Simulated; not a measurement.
Wanted: the native input for a run.

| Item | Value |
| --- | --- |
| Task | single point |
| Functional | PBE |
| Potentials or basis | built-in PAW |
| Cutoff | 420 eV (not typed: the program's choice for these potentials) |
| k mesh | 10 × 10 × 10 |
| Occupations | fermi-dirac, width 0.05 eV |
| Spin | no spin polarisation |

GaAs:

```
As Ga
1.0
    -2.47805    2.63170    1.48483
     2.47805   -2.63170    1.48483
     2.47805    2.63170   -1.48483
As Ga
1 1
Direct
  0.95242 0.95242 0.00000
  0.60206 0.10206 0.50000
```

Measurements of this composition are mostly on another form, of space group No. 216.

One way to write it, as run:

input.yaml

```yaml
crystal:
  lattice:
    - [-2.47805, 2.631704, 1.484833]
    - [2.47805, -2.631704, 1.484833]
    - [2.47805, 2.631704, -1.484833]
  atoms:
    - { symbol: As, position: [0.952416, 0.952416, 0.0] }
    - { symbol: Ga, position: [0.602063, 0.102063, 0.5] }
hamiltonian:
  xc: pbe
  pseudopotentials: { kind: paw }
kpoints:
  mp_grid: { grid: [10, 10, 10] }
scf:
  occupations: { method: fermi_dirac, width: 0.05 }
output:
  forces: true
  stress: true
  eigenvalues: true
```

Potentials or basis: built-in PAW.

Run with:

```bash
$ dft run input.yaml --threads 2 --pin off --max-ram 5120MiB --backend cpu --events-out ev --progress --plain --runs-dir out
```

It gave:

The pressure is -0.1 GPa and the largest force is 0.016 eV/Å. The band gap on the k mesh is none (metal or under the smearing width).

It took 5.3 s on 2 threads of Arm Neoverse V2, with other jobs on the host, peak memory 0.42 GiB.
